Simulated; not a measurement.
## BN with an N vacancy: gradients before and after relaxing the atoms

Start: a supercell of BN (space group P6_3/mmc) built from an entry of the Crystallography Open Database (COD) (the entry's cell lengths or inner coordinates differ somewhat from later room-temperature determinations), with all atoms left at the host's positions.

```cif
data_B18N17
_symmetry_space_group_name_H-M 'P-6m2'
_symmetry_Int_Tables_number 187
_cell_length_a 7.4947
_cell_length_b 7.4947
_cell_length_c 6.6357
_cell_angle_alpha 90.000
_cell_angle_beta 90.000
_cell_angle_gamma 120.000
loop_
_atom_site_label
_atom_site_type_symbol
_atom_site_symmetry_multiplicity
_atom_site_Wyckoff_symbol
_atom_site_fract_x
_atom_site_fract_y
_atom_site_fract_z
B1 B 1 a 0.0000 0.0000 0.0000
B2 B 6 l 0.0000 0.3333 0.0000
B6 B 1 c 0.3333 0.6667 0.0000
B8 B 1 e 0.6667 0.3333 0.0000
B10 B 3 k 0.1111 0.8889 0.5000
B12 B 3 k 0.1111 0.5556 0.5000
B14 B 3 k 0.4444 0.2222 0.5000
N19 N 6 m 0.0000 0.3333 0.5000
N23 N 1 d 0.3333 0.6667 0.5000
N25 N 1 f 0.6667 0.3333 0.5000
N27 N 3 j 0.1111 0.8889 0.0000
N29 N 3 j 0.1111 0.5556 0.0000
N31 N 3 j 0.4444 0.2222 0.0000
```

One atom of each set is listed.

The numbers come from a DFT calculation (PBE, plane waves and PAW, scalar-relativistic, 420 eV cutoff, Γ-centred 3×3×3 k-points, Fermi–Dirac smearing 0.01 eV, cell charge +3).

The largest force at the start is 1.6 eV/Å. Relaxing the ions at fixed cell moves them by 0.031 Å at most (atom 19, N) and 0.015 Å rms.

| site | moved (Å) | first shell before | first shell after | V_zz before (10²¹ V/m²) | η before |
| --- | --- | --- | --- | --- | --- |
| B2 | 0.002 | 3 N at 1.44 Å | 3 N at 1.44 Å | 2.91 | 0.02 |
| B10 | 0.026 | 2 N at 1.44 Å, angle 120° | 2 N at 1.43 Å, angle 120° | -2.75 | 0.69 |
| B12 | 0.008 | 3 N at 1.44 Å | 3 N at 1.43–1.47 Å | 2.79 | 0.11 |
| B14 | 0.006 | 3 N at 1.44 Å | 3 N at 1.44 Å | 2.98 | 0.08 |
| N19 | 0.031 | 3 B at 1.44 Å | 3 B at 1.43–1.47 Å | -1.40 | 0.26 |
| N23 | 0.000 | 3 B at 1.44 Å | 3 B at 1.43 Å | 1.00 | 0.00 |
| N25 | 0.000 | 3 B at 1.44 Å | 3 B at 1.44 Å | 1.06 | 0.00 |
| N27 | 0.001 | 3 B at 1.44 Å | 3 B at 1.44 Å | 2.66 | 0.03 |
| N29 | 0.000 | 3 B at 1.44 Å | 3 B at 1.44 Å | 2.54 | 0.01 |
| N31 | 0.000 | 3 B at 1.44 Å | 3 B at 1.44 Å | 2.19 | 0.02 |

Q: What are V_zz and η after the relaxation?

A: 

```tsv
site	V_zz after	η after	change of V_zz
B2	2.92	0.02	+0.01
B10	-2.72	0.70	+0.03
B12	2.77	0.17	-0.02
B14	2.99	0.12	+0.01
N19	-1.55	0.16	-0.15
N23	0.87	0.00	-0.13
N25	0.71	0.00	-0.35
N27	2.64	0.00	-0.02
N29	2.55	0.00	+0.01
N31	2.20	0.01	+0.01
```

The largest change of V_zz is on N25, from 1.06 to 0.71. In per cent, |V_zz| changes by -1 to 0 on B, -1 to 0 on N (all sites that start above 2). The table leaves out 3 of the 13 sites, with |V_zz| up to 2.94; their tensors move by 0.01 at most along any direction. The statements above cover all sites.

The run isn't spin-polarised, and a state with spin may lie lower. The defect repeats with the cell of 35 atoms, so it feels its images: sites between two images don't show the values beside a lone defect, and zeros or small values of η there can come from the images' arrangement. B and N carry a gradient in the pure host already, so the values there aren't the defect's effect alone. A uniform background compensates the cell's charge. The defect cell has no gap above 0.1 eV on its mesh, so the values can hang on the smearing and the k-mesh.
Before: The cell keeps the host's lattice, where the PBE pressure is 8 GPa (in a charged cell this depends on the convention for the mean potential). The neighbours have not yet relaxed around the defect (largest force 1.6 eV/Å), so a real crystal will differ.
After: The relaxation keeps the symmetry of the vacancy's site, so distortions that break it, Jahn–Teller ones too, aren't explored. The cell keeps the host's lattice, where the PBE pressure is 7 GPa (in a charged cell this depends on the convention for the mean potential).

Time and hardware: of two timed runs behind this (inputs of 35 atoms), the shorter needed 13 s of wall time and the longer 25 s, on one thread of AMD EPYC 9B45 (Zen 5). Launch command: `dft run input.yaml --threads 1 --pin off --max-ram 3072MiB --backend cpu --events-out ev --progress --plain --runs-dir out`. The machines were shared, and the program was a development build.
